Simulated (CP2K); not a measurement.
Runs of CP2K 2026.2 on SnP. Symmetry: I4mm, No. 107, tetragonal system. Conventional cell: a = 3.841 Å, b = 3.841 Å, c = 6.070 Å, α = 90.00°, β = 90.00°, γ = 90.00°. Sn (site symmetry 4mm) has 5 P at 2.61 to 2.75 Å as nearest neighbours. Around P (site symmetry 4mm) lie 5 Sn at 2.61 to 2.75 Å. The cell comes from a database or a generator and needn't be the stable form of this composition.

```tsv
task	level	points a segment of the path (NPOINTS)	bands added on the path	cutoff of the non-local correlation (Ry)	gap on the mesh (eV)	pressure (GPa)	largest force (eV/Å)
band structure	PBEsol	10	4	-	none	(c)	0.20
band structure	r2SCAN	10	4	-	none	2.5	0.07
single point	PBE	-	-	-	none	2.9	(a)
band structure	LDA	10	4	-	none	1.9	0.21
single point	revPBE	-	-	-	none	3.2	0.12
single point	BEEF-vdW	-	-	300	none	3.1	0.05
single point	vdW-DF-cx	-	-	300	none	2.8	(b)
```

Alike in all rows: potentials or basis POTENTIAL_UZH Sn GTH-PBE-q4, P GTH-PBE-q5; TZVP-MOLOPT-PBE-GTH basis; no spin polarisation; cell as given; k mesh 10 × 10 × 10; smearing fermi-dirac 0.05 eV.

Problem. Estimate the missing entries.

Solution. (a) 0.14; (b) 0.17; (c) 1.8.


A k mesh can miss the band edges, and the runs leave out spin-orbit coupling on Sn.

A gap of «none» marks a metal or a gap under the smearing width.

Wall times with 2 atoms in the input: LDA band structure, 25 s; PBE single point, 26 s; revPBE single point, 26 s; PBEsol band structure, 26 s; vdW-DF-cx single point, 29 s; BEEF-vdW single point, 33 s; r2SCAN band structure, 53 s. They ran on one thread of Arm Neoverse V1. This isn't a like-for-like benchmark. The hosts were shared, so the times are rough.
